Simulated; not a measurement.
## InCo3N under changes of volume

One of the cells (11.211 Å³/atom); the others are scaled copies at fixed shape and fractional positions:

```
CELL_PARAMETERS angstrom
3.82710 0.00000 0.00000
0.00000 3.82710 0.00000
0.00000 0.00000 3.82710
ATOMIC_POSITIONS crystal
In 0.00000 0.00000 0.00000
Co 0.00000 0.50000 0.50000
Co 0.50000 0.00000 0.50000
Co 0.50000 0.50000 0.00000
N 0.50000 0.50000 0.50000
```

The cell comes from a database or a generator and needn't be the stable form of this composition.

```yaml
Program: an electronic-structure code
Functional: PBE
Potentials_or_basis: all-electron LAPW, scalar-relativistic
Cutoff: 435 eV (chosen from the basis error)
Basis_error_allowed: 0.001 eV/atom
k_mesh: 7 × 7 × 7
Occupations: fermi-dirac, width 0.05 eV
Spin: collinear spin, ferromagnetic start
Starting_moments: "[0.0, 2.0, 2.0, 2.0, 0.0] μB"
```

```csv
volume (Å³/atom),energy over the lowest point (meV/atom),pressure (GPa),moment (μB per cell)
10.538,46.11,18.5,2.60
10.762,24.20,12.9,2.67
10.987,?,?,?
11.211,1.93,3.4,2.81
11.435,0.00,-0.6,2.88
11.659,3.40,-4.2,2.93
11.884,11.59,-7.4,2.98
```

What does the run at 10.987 Å³/atom give?

Energy over the lowest point 9.77 meV/atom; pressure 7.8 GPa; moment 2.74 μB per cell.

Worked out: A Birch-Murnaghan fit of order 3 (a polynomial in V^(-2/3)) to the other rows has its minimum at 11.40 Å³/atom with B0 = V·E''(V) = 196 GPa and B' = 4.7. It gives 9.71 meV/atom at 10.987 Å³/atom, against the run's 9.77, and -dE/dV = 7.9 GPa, against 7.8. A parabola through the other rows of the moment, of slope 0.309 μB per Å³/atom there, gives 2.75 μB, against the run's 2.74.

Energies are extrapolated to zero smearing.

The runs don't all hold the same shells in valence.

Run times: 7 timed runs behind this (PBE single point; inputs of 5 atoms) took 90 s to 2.2 min of wall time each (median 2.1 min), on 4 threads of Intel Xeon at 2.5 GHz (Skylake/Cascade Lake). Launch command: `dft run input.yaml --threads 4 --pin off --max-ram 14336MiB --backend cpu --events-out ev --progress --plain --runs-dir out`. The hosts were shared, so the times are rough. The program was a development build.
